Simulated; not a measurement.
Method: DFT PBE, scalar-relativistic, plane waves, PAW. Cutoff 420 eV, Γ-centred meshes of about 0.25 Å⁻¹ or finer for metals and 0.3 Å⁻¹ for insulators (2π included), Gaussian smearing. No spin polarisation. Cell and atoms relax within the symmetry of the start, first on a coarse mesh.

One candidate of a structure search for HgPd was a cell proposed by chemical analogy (R-3m), with a guessed size:

```
Hg Pd
1.0
     1.48500    0.85737    4.84667
    -1.48500    0.85737    4.84667
     0.00000   -1.71473    4.84667
Hg Pd
1 1
Direct
  0.00000 0.00000 0.00000
  0.50000 0.50000 0.50000
```

Task: What does it relax into?

Result: It goes from R-3m at 18.5 Å³/atom to R-3m at 18.8 Å³/atom, and is of the CuPt (L1_1) type. Conventional cell: a = 3.191 Å, c = 12.771 Å. Hg is surrounded by 6 Pd at 2.82 Å and 6 Hg at 3.19 Å; Pd is surrounded by 6 Hg at 2.82 Å and 6 Pd at 3.19 Å.

Space group R-3m:H (No. 166). a = 3.191 Å, b = 3.191 Å, c = 12.771 Å, α = 90.00°, β = 90.00°, γ = 120.00°
```tsv
atom	site	symmetry	x	y	z
Hg	3a	-3m	0.0000	0.0000	0.0000
Pd	3b	-3m	0.6667	0.3333	0.8333
```

Task: How far does this end lie above the lowest HgPd cell of the search, and what is that cell?

Result: It lies 71 meV/atom above the lowest cell, into which a cell as deposited in COD also relaxes. That cell is of the CuAu (L1_0) type. Space group P4/mmm (No. 123), tetragonal, a = 3.069 Å, c = 3.820 Å. Hg is surrounded by 8 Pd at 2.89 Å and 4 Hg at 3.07 Å; Pd is surrounded by 8 Hg at 2.89 Å and 4 Pd at 3.07 Å. Counting all near atoms (those within 1.25 times the shortest distance at each site; a plus sign parts nearer from farther groups), the guess's end has Hg 6+6, Pd 6+6 and the lowest cell has Hg 12, Pd 12. The lowest cell has 18.0 Å³/atom and no gap on its mesh; the guess's end has none either. The guess's end came back after random moves of its atoms, so it may be a metastable form.

Spin–orbit coupling, which can matter for Hg, is left out. Trial moments fell under 0.15 μB along the way in R-3m; another start might hold them. Forms with larger cells weren't tried and may lie lower. Some types were kept out of the candidates beforehand, so the set may lack a known form.

Wall times with 2 atoms in the input, where recorded: PBE single point, 2.4 s; PBE cell relaxation (4 runs), 8.6 to 41 s each. They ran on one thread of Intel Xeon 6975P-C (Granite Rapids). Launch command: `dft run input.yaml --threads 1 --pin off --max-ram 2560MiB --backend cpu --events-out ev --progress --plain --runs-dir out`. The times give a sense of scale, and aren't a controlled comparison. The hosts were shared with other jobs. The program was a development build.
